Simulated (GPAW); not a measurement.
Set up this calculation in GPAW 26.7.0, as an ASE script.

```yaml
Task: relaxation of cell and atoms
Functional: PBEsol
Potentials_or_basis: PAW data sets generated in the run's folder for this functional
Cutoff: 600 eV
Basis: pw
k_mesh: 9 × 9 × 9
Occupations: fermi-dirac, width 0.05 eV
Spin: no spin polarisation
Maxiter: 150
Optimizer: BFGS
Fmax: 0.02 eV/Å
Max_steps: 60
Convergence: density=1e-05 forces=0.0001
```

Pb:

```
Pb
1.0
     0.00000    2.47502    2.47502
     2.47502    0.00000    2.47502
     2.47502    2.47502    0.00000
Pb
1
Direct
  0.00000 0.00000 0.00000
```

These files were run (other wordings do the same):

run.py

```python
from ase import Atoms
from ase.filters import FrechetCellFilter
from ase.io import write
from ase.optimize import BFGS
from gpaw import GPAW, PW, setup_paths

setup_paths.insert(0, '.')

atoms = Atoms(['Pb'],
              cell=[[0.0, 2.47502, 2.47502],
                    [2.47502, 0.0, 2.47502],
                    [2.47502, 2.47502, 0.0]],
              scaled_positions=[[0.0, 0.0, 0.0]],
              pbc=True)

calc = GPAW(mode=PW(600),
            xc='PBEsol',
            kpts={'size': (9, 9, 9), 'gamma': True},
            occupations={'name': 'fermi-dirac', 'width': 0.05},
            nbands=14,
            convergence={'density': 1e-05, 'forces': 0.0001},
            maxiter=150,
            txt='gpaw.txt')
atoms.calc = calc
opt = BFGS(FrechetCellFilter(atoms), trajectory='relax.traj', logfile='-')
done = opt.run(fmax=0.02, steps=60)
calc.write('gs.gpw')
write('result.traj', atoms)
print('Converged:', done)
print('Cell:', atoms.cell.cellpar().round(4))
print('Volume:', round(atoms.get_volume(), 4))
print(atoms.get_scaled_positions().round(5))
```

Potentials or basis: PAW data sets generated in the run's folder for this functional, pw.

Launch:

```bash
$ gpaw-setup -f PBEsol Pb
$ OMP_NUM_THREADS=1 python run.py
```

It gave:

```yaml
Relaxed_volume: 29.77 Å³/atom
Relaxed_cell: a = 3.479 Å, b = 3.479 Å, c = 3.479 Å, α = 60.00°, β = 60.00°, γ = 60.00°
Space_group_after_relaxing_to_0.05_Å: Fm-3m (No. 225)
Energy_gained_by_relaxing: 1.5 meV/atom
Ionic_steps: 3
Pressure_after_relaxing: 0.0 GPa
Band_gap_on_the_k_mesh: none (metal or under the smearing width)
```

Caveat: the real-space grid changes only in steps as the cell moves.

Run time: 28 s on 1 thread of Intel(R) Xeon(R) Platinum 8259CL CPU @ 2.50GHz (Skylake/Cascade Lake), with other jobs on the host, peak memory 0.16 GiB.
